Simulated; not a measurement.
**Calculated Ta-181 nuclear quadrupole resonance for Ta5N6**

Cell: an entry of the Crystallography Open Database (COD), atoms as given.

```cif
data_Ta5N6
_symmetry_space_group_name_H-M 'P6_3/mcm'
_symmetry_Int_Tables_number 193
_cell_length_a 5.1760
_cell_length_b 5.1760
_cell_length_c 10.3530
_cell_angle_alpha 90.000
_cell_angle_beta 90.000
_cell_angle_gamma 120.000
loop_
_atom_site_label
_atom_site_type_symbol
_atom_site_symmetry_multiplicity
_atom_site_Wyckoff_symbol
_atom_site_fract_x
_atom_site_fract_y
_atom_site_fract_z
Ta1 Ta 4 d 0.3333 0.6667 0.0000
Ta5 Ta 6 g 0.3200 0.0000 0.2500
N N 12 k 0.3400 0.0000 0.6250
```

One atom of each set is listed.

Computed with an electronic-structure code: DFT, PBE, plane waves and PAW (field gradients read without the response of the frozen cores, which leaves them typically 4 to 6 % off), scalar-relativistic, 420 eV cutoff, Γ-centred 7×7×3 k-points, Fermi–Dirac smearing 0.05 eV.

Ta-181: I = 7/2, Q = 3170 mb (year-2017 value). Static lattice, zero field.

(1) Predict the zero-field Ta-181 lines of each site.

Answers

(1) For I = 7/2 and η = 0 the lines are |C_Q|/14 times 1, 2 and 3; η shifts the lowest up most.

```json
{"site": "Ta1", "atoms": "4", "V_zz (10²¹ V/m²)": "-2.63", "C_Q (MHz)": "-201", "η": "0.00", "line frequencies (MHz)": "14.4, 28.8, 43.1"}
{"site": "Ta5", "atoms": "6", "V_zz (10²¹ V/m²)": "-7.80", "C_Q (MHz)": "-598", "η": "0.04", "line frequencies (MHz)": "43.0, 85.3, 128.1"}
```

An axis of threefold or higher order runs through Ta1, so V_zz lies along it and η is zero.

At this cell the PBE pressure is 9 GPa, so with PBE the cell would grow if it were relaxed. The largest force is 0.9 eV/Å, so the atoms aren't at the calculated equilibrium and relaxing them would move these values. With no gap above 0.1 eV, as in a metal, the gradients converge slowly in k; expect changes of a tenth or more on a denser mesh. Without spin–orbit coupling the gradients at and beside Ta can be off by some per cent, at some sites by more.

The run behind this (22 atoms in its input) took 34 s of wall time on one thread of Intel Xeon Platinum 8259CL (Skylake/Cascade Lake), with a peak memory of 0.75 GiB. Command: `dft run input.yaml --threads 1 --pin off --max-ram 3072MiB --backend cpu --events-out ev --progress --plain --runs-dir out`. The host was shared, so the time is rough. The program was a development build.
